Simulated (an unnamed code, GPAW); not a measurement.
## A script for CsAu (GLLB-SC)

These are simulated results from GPAW 26.7.0, not measurements. The cell began as a database structure and was relaxed with r2SCAN in plane waves (unnamed code). All runs are without spin polarisation.

It is cubic, Pm-3m (No. 221); a = 4.277 Å in the conventional setting, 39.11 Å³ an atom. Cs is surrounded by 8 Au at 3.70 Å; Au is surrounded by 8 Cs at 3.70 Å.

GLLB-SC is a model potential. Its fundamental gap is the Kohn-Sham gap plus a derivative discontinuity, which the script evaluates at the band edges among the listed k points. Its total energy isn't variational and serves nothing here.

run.py reads:

```python
import json
from ase import Atoms
from gpaw import GPAW, PW, FermiDirac

atoms = Atoms(['Cs', 'Au'],
              cell=[[4.27666878, 0.0, 0.0], [0.0, 4.27666878, 0.0], [0.0, 0.0, 4.27666878]],
              scaled_positions=[[0.0, 0.0, 0.0], [0.5, 0.5, 0.5]],
              pbc=True)
calc = GPAW(mode=PW(400), xc='GLLBSC', kpts={'size': (4, 4, 4), 'gamma': True},
            occupations=FermiDirac(0.02), maxiter=100, legacy_gpaw=True, txt='gpaw.txt')
atoms.calc = calc
res = {'energy': atoms.get_potential_energy(force_consistent=True)}
res['electrons'] = calc.get_number_of_electrons()
res['k'] = calc.get_ibz_k_points().tolist()
res['levels'] = [calc.get_eigenvalues(kpt=i).tolist() for i in range(len(res['k']))]
points = [[0.0, 0.0, 0.0], [0.0, 0.5, 0.0], [0.5, 0.5, 0.0], [0.5, 0.5, 0.5], [0.0, 0.0, 0.5]]
bands = calc.fixed_density(kpts=points, symmetry='off', nbands=round(res['electrons']) // 2 + 6, convergence={'bands': -2}, txt='bands.txt')
res['points'] = [bands.get_eigenvalues(kpt=i).tolist() for i in range(len(points))]
homo, lumo = bands.get_homo_lumo()
potential = calc.hamiltonian.xc.response.calculate_discontinuity_potential(homo, lumo)
res['discontinuity'] = bands.hamiltonian.xc.response.calculate_discontinuity(potential)
json.dump(res, open('results.json', 'w'))
print('free energy (eV):', round(res['energy'], 5))
```

Command: `python run.py`.

The log gpaw.txt, trimmed of paths, versions and times, then the last line on the terminal. An iter line gives the energy in eV and the logarithms of the changes of orbitals (plane waves alone) and density (c: converged):

```
___ ___ ___ _ _ _
 |   |   |_  | | | |

 | | | | | . | | | |

 |__ |  _|___|_____|  26.7.0
 |___|_|

Input parameters:
  kpts: {gamma: True,
         size: (4, 4, 4)}
  maxiter: 100
  mode: {ecut: 400.0,
         name: pw}
  occupations: {fixmagmom: False,
                name: fermi-dirac,
                width: 0.02}
  xc: GLLBSC

System changes: positions, numbers, cell, pbc, initial_charges, initial_magmoms

Initialize ...

species:
  Cs:
    name:    Caesium
    Z:       55.0
    valence: 9
    core:    46
    charge:  0.0  # [|e|]
    compensation charges:
      type: gauss
      rc: 0.33  # [Å]
      lmax: 2
    cutoffs:
      filter: 2.06  # [Å]
      core: 2.51  # [Å]
    projectors
    | kind |    occ | energy [eV] | rcut [Å] |

    |------|--------|-------------|----------|

    |   5s |  2.000 |     -26.300 |    1.164 |

    |   6s |  1.000 |      -2.756 |    1.164 |

    |   5p |  6.000 |     -13.212 |    1.058 |

    |    p |        |      13.999 |    1.058 |

    |    d |        |       0.000 |    1.058 |

    Using partial waves for Cs as LCAO basis

  Au:
    name:    Gold
    Z:       79.0
    valence: 11
    core:    68
    charge:  0.0  # [|e|]
    compensation charges:
      type: gauss
      rc: 0.42  # [Å]
      lmax: 2
    cutoffs:
      filter: 2.33  # [Å]
      core: 2.81  # [Å]
    projectors
    | kind |    occ | energy [eV] | rcut [Å] |

    |------|--------|-------------|----------|

    |   6s |  1.000 |      -8.451 |    1.323 |

    |   6p |  0.000 |      -2.319 |    1.323 |

    |   5d | 10.000 |      -9.981 |    1.323 |

    |    s |        |      18.761 |    1.323 |

    |    p |        |      24.893 |    1.323 |

    |    d |        |      17.230 |    1.323 |

    Using partial waves for Au as LCAO basis

Reference energy: -728173.818993  # eV

Spin-paired calculation

Convergence criteria:
 Maximum [total energy] change in last 3 cyles: 0.0005 eV / valence electron
 Maximum integral of absolute [dens]ity change: 0.0001 electrons / valence electron
 Maximum integral of absolute [eigenst]ate change: 4e-08 eV^2 / valence electron
 Maximum number of scf [iter]ations: 100
 (Square brackets indicate name in SCF output, whereas a 'c' in
 the SCF output indicates the quantity has converged.)

Symmetries present (total): 48

  ( 1  0  0)  ( 1  0  0)  ( 1  0  0)  ( 1  0  0)  ( 1  0  0)  ( 1  0  0)
  ( 0  1  0)  ( 0  1  0)  ( 0  0  1)  ( 0  0  1)  ( 0  0 -1)  ( 0  0 -1)
  ( 0  0  1)  ( 0  0 -1)  ( 0  1  0)  ( 0 -1  0)  ( 0  1  0)  ( 0 -1  0)

  ( 1  0  0)  ( 1  0  0)  ( 0  1  0)  ( 0  1  0)  ( 0  1  0)  ( 0  1  0)
  ( 0 -1  0)  ( 0 -1  0)  ( 1  0  0)  ( 1  0  0)  ( 0  0  1)  ( 0  0  1)
  ( 0  0  1)  ( 0  0 -1)  ( 0  0  1)  ( 0  0 -1)  ( 1  0  0)  (-1  0  0)

  ( 0  1  0)  ( 0  1  0)  ( 0  1  0)  ( 0  1  0)  ( 0  0  1)  ( 0  0  1)
  ( 0  0 -1)  ( 0  0 -1)  (-1  0  0)  (-1  0  0)  ( 1  0  0)  ( 1  0  0)
  ( 1  0  0)  (-1  0  0)  ( 0  0  1)  ( 0  0 -1)  ( 0  1  0)  ( 0 -1  0)

  ( 0  0  1)  ( 0  0  1)  ( 0  0  1)  ( 0  0  1)  ( 0  0  1)  ( 0  0  1)
  ( 0  1  0)  ( 0  1  0)  ( 0 -1  0)  ( 0 -1  0)  (-1  0  0)  (-1  0  0)
  ( 1  0  0)  (-1  0  0)  ( 1  0  0)  (-1  0  0)  ( 0  1  0)  ( 0 -1  0)
[... 7 lines left out ...]
  ( 0  1  0)  ( 0 -1  0)  ( 0  0  1)  ( 0  0 -1)  ( 1  0  0)  (-1  0  0)

  ( 0 -1  0)  ( 0 -1  0)  ( 0 -1  0)  ( 0 -1  0)  (-1  0  0)  (-1  0  0)
  ( 0  0 -1)  ( 0  0 -1)  (-1  0  0)  (-1  0  0)  ( 0  1  0)  ( 0  1  0)
  ( 1  0  0)  (-1  0  0)  ( 0  0  1)  ( 0  0 -1)  ( 0  0  1)  ( 0  0 -1)

  (-1  0  0)  (-1  0  0)  (-1  0  0)  (-1  0  0)  (-1  0  0)  (-1  0  0)
  ( 0  0  1)  ( 0  0  1)  ( 0  0 -1)  ( 0  0 -1)  ( 0 -1  0)  ( 0 -1  0)
  ( 0  1  0)  ( 0 -1  0)  ( 0  1  0)  ( 0 -1  0)  ( 0  0  1)  ( 0  0 -1)

64 k-points: 4 x 4 x 4 Monkhorst-Pack grid + [1/8,1/8,1/8]
10 k-points in the irreducible part of the Brillouin zone
       k-points in crystal coordinates                weights
   0:     0.00000000    0.00000000    0.00000000          1/64
   1:     0.25000000    0.00000000    0.00000000          6/64
   2:     0.25000000    0.25000000    0.00000000         12/64
   3:     0.25000000    0.25000000    0.25000000          8/64
   4:     0.50000000    0.00000000    0.00000000          3/64
   5:     0.50000000    0.25000000    0.00000000         12/64
   6:     0.50000000    0.25000000    0.25000000         12/64
   7:     0.50000000    0.50000000    0.00000000          3/64
   8:     0.50000000    0.50000000    0.25000000          6/64
   9:     0.50000000    0.50000000    0.50000000          1/64

Wave functions: Plane wave expansion
  Cutoff energy: 400.000 eV
  Number of coefficients (min, max): 1365, 1452
  Pulay-stress correction: 0.000000 eV/Ang^3 (de/decut=0.000000)
  Using FFTW library
  ScaLapack parameters: grid=1x1, blocksize=None
  Wavefunction extrapolation:
    Improved wavefunction reuse through dual PAW basis

Occupation numbers: Fermi-Dirac:
  width: 0.0200  # eV

Eigensolver
   Davidson(niter=2)

Densities:
  Coarse grid: 20*20*20 grid
  Fine grid: 40*40*40 grid
  Total Charge: 0.000000

Density mixing:
  Method: separate
  Backend: msr1
  Linear mixing parameter: 0.05
  old densities: 10
  Width of damping distribution: 1.1
  Damping of long wavelength oscillations: 20

Hamiltonian:
  XC and Coulomb potentials evaluated on a 40*40*40 grid
  Using the GLLBSC Exchange-Correlation functional
  External potential:
    NoExternalPotential

XC parameters: GLLBSC functional being used consists of
  -----------------------------------------------------------------------
  | Weight | Module     | Description                                   |

  -----------------------------------------------------------------------
  |  1.000 | SCREENING  | GGA_X_PBE_SOL with 2 nearest neighbor stencil |

  |  1.000 | RESPONSE   | eps=0.0500 eV                                 |

  |  1.000 | XC         | GGA_C_PBE_SOL with 2 nearest neighbor stencil |

  -----------------------------------------------------------------------

Total number of cores used: 1

Number of atoms: 2
Number of atomic orbitals: 14
Number of bands in calculation: 14
Number of valence electrons: 20
Bands to converge: occupied

... initialized

Initializing position-dependent things.

Density initialized from atomic densities
Creating initial wave functions:
  14 bands from LCAO basis set

    .----------.
   /|          |

  / |          |

 *  |          |

 |  |   Au     |

 |  .----------.
 | /          /
 |/          /
 Cs---------*
Positions:
   0 Cs     0.000000    0.000000    0.000000    ( 0.0000,  0.0000,  0.0000)
   1 Au     2.138334    2.138334    2.138334    ( 0.0000,  0.0000,  0.0000)

Unit cell:
           periodic     x           y           z      points  spacing
  1. axis:    yes    4.276669    0.000000    0.000000    20     0.2138
  2. axis:    yes    0.000000    4.276669    0.000000    20     0.2138
  3. axis:    yes    0.000000    0.000000    4.276669    20     0.2138

  Lengths:   4.276669   4.276669   4.276669
  Angles:   90.000000  90.000000  90.000000

Effective grid spacing dv^(1/3) = 0.2138

iter:   1    -7.212477
iter:   2    -5.677749   -1.38  -1.07
iter:   3    -5.435408   -1.94  -1.16
iter:   4    -5.040083   -2.20  -1.36
iter:   5    -5.077754   -3.13  -1.51
iter:   6    -4.985548   -2.17  -1.58
iter:   7    -4.989506   -2.93  -2.01
iter:   8    -4.993642c  -4.21  -2.60
iter:   9    -4.997529c  -4.51  -3.01
iter:  10    -4.996187c  -4.92  -2.96
iter:  11    -4.999589c  -5.27  -3.28
iter:  12    -4.999781c  -6.57  -3.85
iter:  13    -5.000075c  -6.95  -4.40c
iter:  14    -4.999871c  -7.63c -4.36c

Converged after 14 iterations.

Energy contributions relative to reference atoms: (reference = -728173.818993)

Kinetic:        +13.096817
Potential:      -12.435272
External:        +0.000000
XC:              -5.895864
Entropy (-ST):   -0.000000
Local:           +0.234447
SIC:             +0.000000
--------------------------
Free energy:     -4.999871
Extrapolated:    -4.999871

GLLBSC response reference energy: 2.50694 eV (from HOMO)

Showing only first 2 kpts
 Kpt  Band  Eigenvalues  Occupancy
  0     8      0.20911    2.00000
  0     9      0.20911    2.00000
  0    10      7.96291    0.00000
  0    11      9.60188    0.00000

  1     8      0.22872    2.00000
  1     9      0.72501    2.00000
  1    10      6.41172    0.00000
  1    11      8.59635    0.00000

Fermi level: 3.12197

Gap: 2.026 eV
Transition (v -> c):
  (s=0, k=9, n=9, [0.50, 0.50, 0.50]) -> (s=0, k=4, n=10, [0.50, 0.00, 0.00])
Direct/indirect transitions are different
Direct gap: 2.497 eV
Transition at: (s=0, k=9, n=9, [0.50, 0.50, 0.50])

free energy (eV): -4.99987
```

The gap in the log is over the mesh alone; results.json adds the listed points. GLLB-SC gives a gap of 3.03 eV (2.026 eV Kohn-Sham over the listed points plus 1.000 eV discontinuity). On the same cell, plane-wave PBE (unnamed code, 6×6×6 k points and the special points) gives a gap of 0.99 eV and r2SCAN a gap of 1.32 eV; on shared hosts these took about 2.5 and 5.9 core-seconds on the 2-atom cell. Spin-orbit coupling, left out in all these runs, can cut or reorder the gap by tenths of an eV, up to about 1 eV with Pb or Bi.

Spin-orbit coupling is left out, which matters wherever the heavy atoms make up the band edges.
